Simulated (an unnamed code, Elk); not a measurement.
**Density of states of Pb**

```xyz
2
Lattice="3.0386 -1.7503 0.0000 3.0386 1.7503 0.0000 -2.1155 0.0000 6.0952" Properties=species:S:1:pos:R:3 pbc="T T T"
Pb   -0.0230    0.0000    1.6683
Pb    3.9848    0.0000    4.4269
```

Structure from Materials Project entry mp-1057273 (possibly hypothetical), not relaxed further.

No spin–orbit coupling, which matters for the heavy atoms here.

Computed with Elk 11.2.3 with local patches, DFT, PBE, all-electron APW+lo, Dirac cores, scalar-relativistic bands.

Numerical set-up: a Γ-centred 10×10×5 k mesh, Fermi–Dirac smearing of 0.0272 eV, R·Kmax = 8 on the mean sphere radius, lmax = 10, no spin polarisation; the unnamed code's LAPW agrees with Elk's plain run of this crystal in finding no gap (where the two part, Elk's levels and gaps are left out).

States per eV and cell, averaged over 0.4 eV, from -11.7 to 6.6 eV, with energies (bin centres) from the Fermi level; empty bins are left out. The partial columns, the largest 4 alone, are parts inside the muffin-tin spheres by angular momentum, or the part between the spheres (interstitial), summed over atoms of an element.

```csv
E (eV),total,interstitial,Pb p,Pb s,Pb d
-11.6,0.03,0.01,0.00,0.02,0.00
-11.2,0.21,0.08,0.00,0.13,0.00
-10.8,0.40,0.14,0.01,0.25,0.00
-10.4,0.44,0.15,0.01,0.28,0.00
-10.1,0.46,0.15,0.02,0.29,0.00
-9.7,0.55,0.17,0.02,0.35,0.00
-9.3,0.70,0.22,0.03,0.45,0.01
-8.9,0.88,0.26,0.03,0.58,0.01
-8.5,1.21,0.33,0.04,0.83,0.02
-8.1,1.41,0.36,0.04,0.99,0.02
-7.7,1.20,0.28,0.03,0.87,0.01
-7.4,1.03,0.22,0.03,0.76,0.01
-7.0,1.13,0.22,0.03,0.87,0.01
-6.6,0.70,0.13,0.01,0.55,0.01
-6.2,0.05,0.01,0.00,0.04,0.00
-3.9,0.03,0.02,0.01,0.00,0.00
-3.5,0.32,0.17,0.13,0.01,0.00
-3.1,0.77,0.42,0.32,0.02,0.01
-2.7,1.13,0.60,0.47,0.04,0.02
-2.3,1.45,0.75,0.61,0.06,0.02
-2.0,1.65,0.82,0.71,0.09,0.03
-1.6,1.37,0.66,0.59,0.09,0.02
-1.2,0.89,0.42,0.37,0.08,0.02
-0.8,0.93,0.44,0.39,0.07,0.02
-0.4,1.07,0.51,0.46,0.07,0.03
0.0,1.25,0.59,0.54,0.07,0.04
0.4,1.26,0.59,0.56,0.06,0.04
0.7,1.13,0.52,0.51,0.06,0.04
1.1,1.11,0.51,0.50,0.06,0.04
1.5,1.33,0.61,0.60,0.06,0.05
1.9,1.45,0.65,0.67,0.05,0.06
2.3,1.42,0.63,0.67,0.04,0.06
2.7,1.28,0.55,0.62,0.04,0.05
3.1,1.26,0.54,0.61,0.04,0.06
3.4,1.28,0.54,0.62,0.04,0.06
3.8,1.48,0.64,0.70,0.04,0.08
4.2,1.66,0.72,0.79,0.03,0.09
4.6,1.36,0.55,0.69,0.02,0.07
5.0,1.14,0.44,0.62,0.02,0.05
5.4,0.96,0.35,0.54,0.02,0.04
5.8,0.90,0.37,0.45,0.02,0.05
6.1,1.33,0.69,0.47,0.02,0.12
6.5,1.50,0.84,0.46,0.02,0.15
```

Which of the resolved shells contributes most within 0.3 eV of the Fermi level?

Pb p, with 44 % of all states there; Pb s follows with 5 %.

Wall-clock times with 2 atoms in the input: unnamed code, 80 s, on one thread (processor not recorded). The unnamed code was a development build.
